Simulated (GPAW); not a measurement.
Crystal: CsAu.

```
Au Cs
1.0
     4.25800    0.00000    0.00000
     0.00000    4.25800    0.00000
     0.00000    0.00000    4.25800
Au Cs
1 1
Direct
  0.00000 0.00000 0.00000
  0.50000 0.50000 0.50000
```

Base run:

| Property | Result |
| --- | --- |
| Program | GPAW 26.7.0 |
| Functional | PBEsol |
| Potentials or basis | PAW data sets generated in the run's folder for this functional |
| Cutoff | 600 eV |
| Basis | pw |
| k mesh | 6 × 6 × 6 |
| Occupations | fermi-dirac, width 0.05 eV |
| Spin | no spin polarisation |
| Hubbard terms | Au d U = 2 eV |

Its results: band gap on the k mesh 0.67 eV, indirect (least direct gap 1.31 eV); pressure -0.6 GPa.

The run is repeated on the same cell with these changes: hubbard terms from Au d U = 2 eV to Au d U = 4 eV. What comes out?

Band gap on the k mesh 0.51 eV, indirect (least direct gap 1.16 eV); pressure -0.4 GPa.

Caveats: spin-orbit coupling is left out, which moves the levels of the heavy elements; the U is typed as a test and isn't derived for this compound.

Not every run made on this cell is shown here.

Of two timed runs behind this (PBEsol+U band structure; inputs of 2 atoms), the shorter took 90 s of wall time and the longer 91 s, on one thread of Arm Neoverse V1. The hosts were shared, so the times are rough.
